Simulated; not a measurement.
Debugging a calculation of Mo2N

Intended: Mo2N, r2SCAN, plane waves and PAW. The input:

```yaml
crystal:
  lattice:
    - [1.4407811828, 0.8318354038, 5.0020960731]
    - [-1.4407811828, 0.8318354038, 5.0020960731]
    - [0.0, -1.6636708075, 5.0020960731]
  atoms:
    - { symbol: Mo, position: [0.24289148, 0.24289148, 0.24289148] }
    - { symbol: Mo, position: [0.75710852, 0.75710852, 0.75710852] }
    - { symbol: "N", position: [0.0, 0.0, 0.0] }
basis:
  ecutwfc: 500
kpoints:
  mp_grid: { grid: [18, 18, 18] }
hamiltonian:
  xc: r2scan
  hubbard: { sites: [{ species: "N", l: f, u_eff: 4.0 }] }
scf:
  occupations: { method: gaussian, width: 0.1 }
output:
  forces: true
  stress: true
  eigenvalues: true
```

Command:

```bash
dft run input.yaml --threads 1 --pin off --max-ram 2560MiB --backend cpu --events-out ev --progress --plain --runs-dir out
```

The program printed:

```text
Error: inconsistent input (hamiltonian.hubbard.sites[].l, hamiltonian.hubbard.sites[].shell): the file of N doesn't list 4f, and it can't be added: PBE doesn't bind the shell 4f of the free atom, whose level lies at +1.14 eV. Type an atom or ion with it (hamiltonian.pseudopotentials.projection_atoms), take another file or name another shell
```

Task: What is the cause?
A. A smearing that washes the moments out
B. A total moment locked at a wrong value
C. A Hubbard U on a shell that the atom lacks
D. A smearing wider than the gap allows
E. Starting moments far too small

Result: C. The term needs an orbital to project on. The cure is the entry removed.

Mended input, as a difference:

```diff
 hamiltonian:
-  hubbard: { sites: [{ species: "N", l: f, u_eff: 4.0 }] }
```

Result of the mended run: a pressure of -0.94 GPa, a largest force of 0.013 eV/Å, no gap.

Time of the mended run: 47 s on 1 thread of Intel(R) Xeon(R) Platinum 8259CL CPU @ 2.50GHz (Skylake/Cascade Lake), with other jobs on the host, peak memory 0.82 GiB.